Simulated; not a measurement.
## How much does the functional matter for the cell of LaAgSO?

The starting cell is an entry of the Crystallography Open Database (1999):

```
CELL_PARAMETERS angstrom
4.06700 0.00000 0.00000
0.00000 4.06700 0.00000
0.00000 0.00000 9.06300
ATOMIC_POSITIONS crystal
La 0.50000 0.00000 0.13612
La 0.00000 0.50000 0.86388
Ag 0.00000 0.00000 0.50000
Ag 0.50000 0.50000 0.50000
S 0.50000 0.00000 0.69432
S 0.00000 0.50000 0.30568
O 0.00000 0.00000 0.00000
O 0.50000 0.50000 0.00000
```

Atoms and cell were relaxed at zero pressure with plane-wave PAW DFT (one set of PAW datasets, made under PBE, for all functionals; 420 eV, r2SCAN 500 eV; 6×6×4 Γ-centred mesh, fermi-dirac occupations of width 0.020 eV; no spin polarisation, no spin-orbit coupling, no dispersion correction), keeping the symmetry (P4/nmm, No. 129).

**Question.** What cells and energies do LDA, PBEsol, PBE, r2SCAN give?

**Answer.** The relaxed conventional cells:

```tsv
functional	a (Å)	c (Å)	volume (Å³/atom)	formation energy (eV/atom)
LDA	3.994	8.737	17.42	-2.166
PBEsol	4.031	8.854	17.98	-2.046
PBE	4.089	9.104	19.03	-1.995
r2SCAN	4.067	9.109	18.84	-2.223
the entry	4.067	9.063	18.74	–
```

LDA gives the smallest volume and PBE the largest, 9.2 % more, the usual order, since LDA overbinds and PBE's gradient terms loosen the lattice. Against the entry's volume: LDA -7.0 %, PBEsol -4.0 %, PBE +1.6 %, r2SCAN +0.5 %; r2SCAN comes nearest. The formation energies span 0.23 eV an atom, lowest under r2SCAN.

Caveats: each relaxation keeps the start's symmetry, so a distorted cell may lie lower; computed cells are at 0 K with fixed nuclei, while the entry holds thermal expansion, often some tenths of a per cent in volume and more in soft crystals; formation energies are at zero smearing against the elements' usual phases under the same functional, gases as free molecules, uncorrected.

Time and hardware: 5 timed runs behind this (inputs of 8 atoms) needed 18 to 31 s of wall time each (median 22 s), on 2 threads of AMD EPYC 9R45 (Zen 5). Launch command: `dft run input.yaml --threads 2 --pin off --max-ram 5632MiB --backend cpu --events-out ev --progress --plain --runs-dir out`. The hosts were shared, so the times are rough. The program was a development build.
